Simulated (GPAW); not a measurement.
# Moving the functional in PtS

Space group P4_2/mmc (No. 131). a = 3.494 Å, b = 3.494 Å, c = 6.116 Å, α = 90.00°, β = 90.00°, γ = 90.00°
| atom | site | symmetry | x | y | z |
| --- | --- | --- | --- | --- | --- |
| Pt | 2c | mmm. | 0.0000 | 0.5000 | 0.0000 |
| S | 2e | -4m2 | 0.0000 | 0.0000 | 0.2500 |

The cell comes from a database or a generator and needn't be the stable form of this composition.

Kept alike: task band structure; k mesh 6 × 6 × 4; occupations fermi-dirac, width 0.05 eV; no spin polarisation. Program: GPAW, potentials by row: the program's PAW data sets (release 1.2.1) made for this functional (LDA); PAW data sets generated for this functional (PBEsol); GPAW PAW data sets (gpaw-data 1.2.1) (r2SCAN on files made for PBE), cutoff 600 eV. The mesh is that of the run's cell of 4 atoms. No spin-orbit coupling.

| functional | band gap (eV) | pressure (GPa) |
| --- | --- | --- |
| LDA | 0.303 | -6.37 |
| PBEsol | 0.341 | -2.77 |
| r2SCAN | 0.696 | -0.06 |

Pressure is positive in compression; the values hold the error of the finite cutoff, so their zero can differ a little from the energy's minimum. Gaps are the smaller of the mesh's and the band path's.

**Question.** What does the functional change here?

**Answer.** The band gap runs from 0.303 (LDA) to 0.696 eV (r2SCAN). The pressure runs from -6.37 (LDA) to -0.06 GPa (r2SCAN).

Wall time of the runs with 4 atoms in the input: LDA band structure, 3.4 min on one thread of Arm Neoverse V1; PBEsol band structure, 3.6 min on one thread of Arm Neoverse V1; r2SCAN band structure, 13 min on one thread of Intel Xeon at 2.5 GHz (Skylake/Cascade Lake). This isn't a like-for-like benchmark. The hosts were shared with other jobs.
